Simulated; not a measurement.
Runs of the program on Sr2CuO3. Symmetry: Immm, No. 71, orthorhombic system. The conventional cell has a = 3.485 Å, b = 3.912 Å, c = 12.688 Å, α = 90.00°, β = 90.00°, γ = 90.00°. Sr (site symmetry mm2) is surrounded by 7 O at 2.52 to 2.62 Å. Cu (site symmetry mmm) is surrounded by 4 O at 1.95 to 1.96 Å. O (site symmetry mmm) has 2 Cu at 1.96 Å as nearest neighbours. O (site symmetry mm2) is surrounded by 1 Cu at 1.95 Å.

| task | level | cell | pressure (GPa) | V0 of scaled cells (Å³/atom) | relaxed volume (Å³/atom) | B0 (GPa) |
| --- | --- | --- | --- | --- | --- | --- |
| relaxation of cell and atoms | BPBE | relaxed | 0.0 | - | 14.84 | - |
| equation of state | PBEsol+D4 | as given | - | (b) | - | 119 |
| equation of state | LDA | as given | - | (a) | - | 129 |
| relaxation of cell and atoms | BLYP+D4 | relaxed | 0.0 | - | 14.77 | - |

Alike in all rows: potentials or basis built-in PAW; no spin polarisation; k mesh 10 × 10 × 10; cutoff (eV) 420; smearing fermi-dirac 0.05 eV.

Task: Fill in the values left out.

Result: (a) 13.64; (b) 13.98.

Caveats: the run has no spin polarisation; the plane-wave basis is chosen anew once the cell has moved, so the energies of steps on either side of that aren't comparable (some runs); the PAW data sets come from PBE, with cores solved anew for the run's functional, which leaves a small shift of forces and pressure (some runs); the cell was scaled at fixed shape and fractional positions, which overstates the stiffness of a crystal with free parameters, most of all of layers and chains (some runs).

Runs at the PBE level aren't shown here.

Wall-clock times with 6 atoms in the input: PBEsol+D4 equation of state, 1.9 min; BLYP+D4 cell relaxation, 2 min; LDA equation of state, 2 min; BPBE cell relaxation, 2.3 min. They ran on 2 threads of Arm Neoverse V1. Launch command of the longest: `dft run input.yaml --threads 2 --pin off --max-ram 5120MiB --backend cpu --events-out ev --progress --plain --runs-dir out`. This isn't a like-for-like benchmark. The hosts were shared with other jobs. The program was a development build.
